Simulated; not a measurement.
## ZrS₂: strain and displacement

```
Zr S
1.0
     3.63000    0.00000    0.00000
    -1.81500    3.14367    0.00000
     0.00000    0.00000    5.85000
Zr S
1 2
Direct
  0.00000 0.00000 0.00000
  0.33333 0.66667 0.24920
  0.66667 0.33333 0.75080
```

Atoms are numbered in the order listed.

The cell is COD entry 5910006, as deposited and not checked against the literature; nothing was relaxed.

The calculation used DFT, PBEsol, all-electron LAPW, scalar-relativistic.

The runs use a Γ-centred 10×10×5 k mesh, Fermi–Dirac smearing of 0.01 eV, basis error target 1 meV/atom, no spin polarisation.

The unchanged cell is at -0.36 GPa.

Semilocal functionals give too small gaps.

x, y and z are the Cartesian axes of the cell as listed; fractional coordinates follow a strain, and an engineering shear is twice the off-diagonal strain component.

(1) One change gave: energy change +5 meV/atom; stress change (xx, yy, zz, yz, xz, xy) 0.53, -0.41, 0.06, -1.53, -1.07, -0.73 GPa, compression positive; change of the force on S2 (-0.137, -0.200, 0.009) eV/Å; gap on the k mesh 0.76 → 0.66 eV. Which change was it?
A. equal xy, yz and zx engineering shear strains of -1 %
B. equal xy, yz and zx engineering shear strains of +3 %
C. equal xy, yz and zx engineering shear strains of -3 %
D. equal xy, yz and zx engineering shear strains of -2 %
E. equal xy, yz and zx engineering shear strains of +1 %
F. equal xy, yz and zx engineering shear strains of +2 %

Answers

(1) F. For equal xy, yz and zx engineering shear strains of -3 %: energy change +10 meV/atom; stress change (xx, yy, zz, yz, xz, xy) -0.75, 1.02, 0.14, 2.36, 1.46, 1.07 GPa, compression positive; change of the force on S2 (0.191, 0.317, 0.022) eV/Å; gap on the k mesh 0.76 → 0.61 eV. For equal xy, yz and zx engineering shear strains of -1 %: energy change +1 meV/atom; stress change (xx, yy, zz, yz, xz, xy) -0.26, 0.29, 0.02, 0.78, 0.51, 0.36 GPa, compression positive; change of the force on S2 (0.066, 0.104, 0.002) eV/Å; gap on the k mesh 0.76 → 0.73 eV. For equal xy, yz and zx engineering shear strains of -2 %: energy change +5 meV/atom; stress change (xx, yy, zz, yz, xz, xy) -0.51, 0.63, 0.06, 1.57, 0.99, 0.72 GPa, compression positive; change of the force on S2 (0.129, 0.209, 0.010) eV/Å; gap on the k mesh 0.76 → 0.68 eV. For equal xy, yz and zx engineering shear strains of +1 %: energy change +1 meV/atom; stress change (xx, yy, zz, yz, xz, xy) 0.26, -0.23, 0.02, -0.77, -0.52, -0.36 GPa, compression positive; change of the force on S2 (-0.068, -0.101, 0.002) eV/Å; gap on the k mesh 0.76 → 0.71 eV. For equal xy, yz and zx engineering shear strains of +3 %: energy change +10 meV/atom; stress change (xx, yy, zz, yz, xz, xy) 0.80, -0.53, 0.13, -2.27, -1.62, -1.08 GPa, compression positive; change of the force on S2 (-0.208, -0.297, 0.020) eV/Å; gap on the k mesh 0.76 → 0.60 eV.

Timing: 7 timed runs behind this (inputs of 3 atoms) took 23 to 58 s of wall time each (median 53 s), on one thread of Intel Xeon 6975P-C (Granite Rapids). Launch command: `dft run input.yaml --threads 1 --pin off --max-ram 6144MiB --backend cpu --events-out ev --progress --plain --runs-dir out`. The hosts were shared, so the times are rough. The program was a development build.
